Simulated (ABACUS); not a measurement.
# HfTe2 (P-3m1) in ABACUS: single point with PBE

Aim: the single point of HfTe2 with PBE.

Program: ABACUS 3.10.1. These are calculated values, not measurements. Logs are shortened: lines on timing, memory, paths and dates and some standing lists are left out, and cuts for length are marked.

**1. Starting point**

Symmetry: P-3m1, No. 164, trigonal system. The conventional cell has a = 3.992 Å, b = 3.992 Å, c = 7.032 Å, α = 90.00°, β = 90.00°, γ = 120.00°. Hf (site symmetry -3m) is surrounded by 6 Te at 2.89 Å. Around Te (site symmetry 3m) lie 3 Hf at 2.89 Å.

The cell is a database's computed one.

**2. Single point, PBE**

Contents of INPUT:

```
INPUT_PARAMETERS
suffix              HfTe2
calculation         scf
basis_type          lcao
pseudo_dir          ./
orbital_dir         ./
symmetry            1
dft_functional      pbe
ecutwfc             100
pseudo_rcut         10
nspin               1
nbands              27
ks_solver           genelpa
smearing_method     fd
smearing_sigma      0.00367493
scf_thr             1e-07
scf_nmax            100
mixing_type         broyden
mixing_beta         0.7
cal_force           1
cal_stress          1
out_mul             1
out_chg             1
out_pot             2
out_elf             1
```

Contents of STRU:

```
ATOMIC_SPECIES
Hf 178.4900 Hf.upf
Te 127.6000 Te.upf

NUMERICAL_ORBITAL
Hf_confined-atom_8au_2s1p1d.orb
Te_confined-atom_8au_1s1p1d.orb

LATTICE_CONSTANT
1.8897261246

LATTICE_VECTORS
3.9924001523 0.0000000000 0.0000000000
-1.9962000762 3.4575199540 0.0000000000
0.0000000000 0.0000000000 7.0323627100

ATOMIC_POSITIONS
Direct

Hf
0.0
1
0.0000000000 0.0000000000 0.0000000000 1 1 1

Te
0.0
2
0.6666666667 0.3333333333 0.7526993500 1 1 1
0.3333333333 0.6666666667 0.2473006500 1 1 1
```

Contents of KPT:

```
K_POINTS
0
Gamma
8 8 4 0 0 0
```

Potentials or basis: PseudoDojo NC SR 0.4.1 PBE standard, SZ LCAO (the cutoffs set its grid).

Started as:

```sh
$ OMP_NUM_THREADS=1 mpirun -np 4 abacus > log
```

running log:

```text
ABACUS v3.10.1

               Atomic-orbital Based Ab-initio Computation at UStc

 ------------------------------------------------------------------------------------

 READING GENERAL INFORMATION
                           global_out_dir = OUT.HfTe2/
                           global_in_card = INPUT
                               pseudo_dir = ./
                              orbital_dir = ./
                                    DSIZE = 4
                                    GSIZE = 1
[... 5 lines left out ...]

 READING ATOM TYPE 1
                               atom label = Hf
                      L=0, number of zeta = 2
                      L=1, number of zeta = 1
                      L=2, number of zeta = 1
             number of atom for this type = 1

 READING ATOM TYPE 2
                               atom label = Te
                      L=0, number of zeta = 1
                      L=1, number of zeta = 1
                      L=2, number of zeta = 1
             number of atom for this type = 2

                        TOTAL ATOM NUMBER = 3
DIRECT COORDINATES
    atom                   x                   y                   z     mag                  vx                  vy                  vz
taud_Hf1            0.0000000000        0.0000000000        0.0000000000  0.0000        0.0000000000        0.0000000000        0.0000000000
taud_Te1            0.6666666667        0.3333333333        0.7526993500  0.0000        0.0000000000        0.0000000000        0.0000000000
taud_Te2            0.3333333333        0.6666666667        0.2473006500  0.0000        0.0000000000        0.0000000000        0.0000000000

                          Volume (Bohr^3) = 655.083
                             Volume (A^3) = 97.0732

 Lattice vectors: (Cartesian coordinate: in unit of a_0)
              +3.9924                  +0                  +0
              -1.9962            +3.45752                  +0
                   +0                  +0            +7.03236
 Reciprocal vectors: (Cartesian coordinate: in unit of 2 pi/a_0)
            +0.250476           +0.144612                  -0
                   -0           +0.289225                  -0
                   +0                  -0             +0.1422
 The esolver type has been set to : ksdft_lcao

                PAO radial cut off (Bohr) = 10

 Read in pseudopotential file is Hf.upf
                     pseudopotential type = NC
          exchange-correlation functional = PBE
                 nonlocal core correction = 1
                        valence electrons = 12
                                     lmax = 3
                           number of zeta = 4
                     number of projectors = 8
                           L of projector = 0
                           L of projector = 0
                           L of projector = 1
                           L of projector = 1
                           L of projector = 2
                           L of projector = 2
                           L of projector = 3
                           L of projector = 3
                PAO radial cut off (Bohr) = 10

 Read in pseudopotential file is Te.upf
                     pseudopotential type = NC
          exchange-correlation functional = PBE
                 nonlocal core correction = 1
                        valence electrons = 16
                                     lmax = 2
                           number of zeta = 3
                     number of projectors = 6
                           L of projector = 0
                           L of projector = 0
                           L of projector = 1
                           L of projector = 1
                           L of projector = 2
                           L of projector = 2
     initial pseudo atomic orbital number = 28

 SETUP THE ELECTRONS NUMBER
            electron number of element Hf = 12
      total electron number of element Hf = 12
            electron number of element Te = 16
      total electron number of element Te = 32
            AUTOSET number of electrons:  = 44
                           occupied bands = 22
                                   NLOCAL = 28
                                   NBANDS = 27
                                   NBANDS = 27
                                   NLOCAL = 28

%%%%%%%%%%%%%%%%%%%%%%%%%%%%%%%%%%%%%%%%%%%%%%%%%%%%%%%%%%%%%%%%%%%%%%%%%%%%%%%%%%%%%%%%%%%%%%%%%%%%%%%%%%
 Warning: the number of valence electrons in pseudopotential > 4 for Hf: [Xe] 4f14 5d2 6s2
 Warning: the number of valence electrons in pseudopotential > 6 for Te: [Kr] 4d10 5s2 5p4
 Pseudopotentials with additional electrons can yield (more) accurate outcomes, but may be less efficient.
 If you're confident that your chosen pseudopotential is appropriate, you can safely ignore this warning.
%%%%%%%%%%%%%%%%%%%%%%%%%%%%%%%%%%%%%%%%%%%%%%%%%%%%%%%%%%%%%%%%%%%%%%%%%%%%%%%%%%%%%%%%%%%%%%%%%%%%%%%%%%

 SETUP THE PLANE WAVE BASIS
 energy cutoff for charge/potential (unit:Ry) = 400
            fft grid for charge/potential = [ 50, 50, 90 ]
                        fft grid division = [ 5, 5, 3 ]
        big fft grid for charge/potential = [ 10, 10, 30 ]
                                     nbxx = 800
                                     nrxx = 60000

 SETUP PLANE WAVES FOR CHARGE/POTENTIAL
                    number of plane waves = 88417
                         number of sticks = 1561

 PARALLEL PW FOR CHARGE/POTENTIAL
     PROC   COLUMNS(POT)             PW
        1            390          22104
        2            390          22104
        3            390          22106
        4            391          22103
[... 41 lines left out ...]
                                       C3 = 2
                                       C4 = 0
                                       C6 = 0
                                       S1 = 3
                                       S3 = 0
                                       S4 = 0
                                       S6 = 2
                              POINT GROUP = D_3d
                                       C2 = 3
                                       C3 = 2
                                       C4 = 0
                                       C6 = 0
                                       S1 = 3
                                       S3 = 0
                                       S4 = 0
                                       S6 = 2
               POINT GROUP IN SPACE GROUP = D_3d

 SETUP K-POINTS
                                    nspin = 1
                   Input type of k points = Monkhorst-Pack(Gamma)
                                   nkstot = 256
                       right hand lattice = 1
(for reciprocal lattice: )
                             BRAVAIS TYPE = 4
                     BRAVAIS LATTICE NAME = 04. Hexagonal cell
                                    ibrav = 4
                       right hand lattice = 1
(for k-lattice: )
                             BRAVAIS TYPE = 4
                     BRAVAIS LATTICE NAME = 04. Hexagonal cell
                                    ibrav = 4
                       right hand lattice = 1
                        ROTATION MATRICES = 24
                               nkstot_ibz = 35
K-POINTS REDUCTION ACCORDING TO SYMMETRY
     IBZ    DIRECT_X    DIRECT_Y    DIRECT_Z  WEIGHT  ibz2bz
       1  0.00000000  0.00000000  0.00000000  0.0039       0
       2 -0.12500000  0.12500000  0.00000000  0.0234       1
       3 -0.25000000  0.25000000  0.00000000  0.0234       2
       4 -0.37500000  0.37500000  0.00000000  0.0234       3
       5  0.50000000  0.50000000  0.00000000  0.0117       4
       6 -0.12500000  0.25000000  0.00000000  0.0234       9
[... 22 lines left out ...]
      29 -0.37500000  0.37500000  0.50000000  0.0234     131
      30  0.50000000  0.50000000  0.50000000  0.0117     132
[... 5 further k points ...]

                               nkstot now = 35
[... K-POINTS DIRECT COORDINATES: 35 rows ...]

           k-point number in this process = 35
       minimum distributed K point number = 35
[... stars of the k points ...]

[... K-POINTS CARTESIAN COORDINATES: 35 rows ...]

[... K-POINTS DIRECT COORDINATES: 35 rows ...]

 SETUP PLANE WAVES FOR WAVE FUNCTIONS
     energy cutoff for wavefunc (unit:Ry) = 100
              fft grid for wave functions = [ 50, 50, 90 ]
                    number of plane waves = 14211
                         number of sticks = 463

 PARALLEL PW FOR WAVE FUNCTIONS
     PROC   COLUMNS(POT)             PW
        1            116           3552
        2            116           3554
        3            116           3554
        4            115           3551
 --------------- sum -------------------
        4            463          14211

 SET NONLOCAL PSEUDOPOTENTIAL PROJECTORS
 SET NONLOCAL PSEUDOPOTENTIAL PROJECTORS
 max number of nonlocal projetors among all species is 8

 -------------------------------------------
 SELF-CONSISTENT
 -------------------------------------------

 SETUP SEARCHING RADIUS FOR PROGRAM TO SEARCH ADJACENT ATOMS
                  longest orb rcut (Bohr) = 8
   longest nonlocal projector rcut (Bohr) = 2.46
                     search radius (Bohr) = 20.9
              searching radius is (Bohr)) = 20.9
         searching radius unit is (Bohr)) = 1.89
                         PeriodicBoundary = 1
                        Radius(unit:lat0) = 11.1
                                   glayer = [ 5, 5, 3 ]
                             glayer_minus = [ 4, 4, 2 ]

Find the coordinate range of the input atom(unit:lat0).
                                  min_tau = [ -24, -13.8, -14.1 ]
                                  max_tau = [ 26, 16.1, 19.4 ]
                                BoxNumber = [ 9, 9, 5 ]

 SETUP EXTENDED REAL SPACE GRID FOR GRID INTEGRATION
                          real space grid = [ 50, 50, 90 ]
                 big cell numbers in grid = [ 10, 10, 30 ]
             meshcell numbers in big cell = [ 5, 5, 3 ]
                        extended fft grid = [ 13, 13, 19 ]
                dimension of extened grid = [ 37, 37, 69 ]
                            UnitCellTotal = 75
              Atom number in sub-FFT-grid = 3
    Local orbitals number in sub-FFT-grid = 28
                                ParaV.nnr = 5958
                                 init_chg = atomic

 LCAO ALGORITHM --------------- ION=   1  ELEC=   1--------------------------------

 Density error is 0.0438085789688
----------------------------------------------------------
     Energy           Rydberg                 eV
----------------------------------------------------------
 E_KohnSham     -532.1906243003      -7240.8249126615
 E_Harris       -533.0170863989      -7252.0695063835
 E_Fermi        0.6967277369         9.4794671769
----------------------------------------------------------
[... 91 lines left out ...]
 Density error is 4.74275576065e-08
----------------------------------------------------------
     Energy           Rydberg                 eV
----------------------------------------------------------
 E_KohnSham     -532.2697627732      -7241.9016468235
 E_KS(sigma->0) -532.2694963825      -7241.8980223918
 E_Harris       -532.2697628893      -7241.9016484029
 E_band         -52.1442951510       -709.4595322472
 E_one_elec     -254.2237020107      -3458.8909139996
 E_Hartree      140.3724395135       1909.8650195439
 E_xc           -127.1939638331      -1730.5626593366
 E_Ewald        -291.2240036614      -3962.3058441676
 E_entropy(-TS) -0.0005327815        -0.0072488635
 E_descf        0.0000000000         0.0000000000
 E_exx          0.0000000000         0.0000000000
 E_Fermi        0.6829592926         9.2921378818
----------------------------------------------------------

 charge density convergence is achieved
 final etot is -7241.9016468 eV
 EFERMI = 9.2921378818 eV
The vacuum level is 14.34981845 eV

 STATE ENERGY(eV) AND OCCUPATIONS    NSPIN == 1
 1/35 kpoint (Cartesian) = 0.0000 0.0000 0.0000 (2742 pws)
       1       -53.8324     0.00781250
       2       -26.9673     0.00781250
       3       -26.9673     0.00781250
       4       -26.9637     0.00781250
       5       -26.9637     0.00781250
       6       -26.9431     0.00781250
[... 164 lines left out ...]
      26        13.2146    3.98557e-36
      27        13.6712    4.31224e-40

[... levels at 29 further k points ...]

 correction force for each atom along direction 1 is 1.07044e-14
 correction force for each atom along direction 2 is 1.40328e-14
 correction force for each atom along direction 3 is 2.69403e-14
------------------------------------------------------------------------------------------
 TOTAL-FORCE (eV/Angstrom)
------------------------------------------------------------------------------------------
                       Hf1         0.0000000000         0.0000000000         0.0000000000
                       Te1         0.0000000000         0.0000000000        -0.4917656243
                       Te2         0.0000000000         0.0000000000         0.4917656243
------------------------------------------------------------------------------------------

----------------------------------------------------------------
 TOTAL-STRESS (KBAR)
----------------------------------------------------------------
        20.3333595968         0.0000000003         0.0000000000
         0.0000000003        20.3333595964         0.0000000000
         0.0000000000         0.0000000000        18.8222140695
----------------------------------------------------------------
 TOTAL-PRESSURE: 19.829644 KBAR

 --------------------------------------------
 !FINAL_ETOT_IS -7241.9016468235204229 eV
 --------------------------------------------
```

It took 5.8 s on 4 MPI ranks of Intel Xeon 6975P-C (Granite Rapids), shared host; peak memory 0.4 GiB.

The run converged, but some of its settings lie outside the range that counts as converged, so its numbers aren't taken as properties of the crystal.

What came out:

| Property | Result |
| --- | --- |
| Free energy | -7241.9016 eV |
| Pressure | 2.0 GPa |
| Largest force | 0.492 eV/Å |
| Band gap on the k mesh | none (metal or under the smearing width) |
| Mulliken charges | Hf +0.35; Te -0.18 e |

Caveat: the atomic orbitals were generated for these runs and aren't a published set; Mulliken charges move with the basis; this functional lacks dispersion, which binds the layers, so the pressure and a relaxed spacing across them are unreliable; the basis of atomic orbitals isn't converged, which shifts pressures, moduli and gaps.
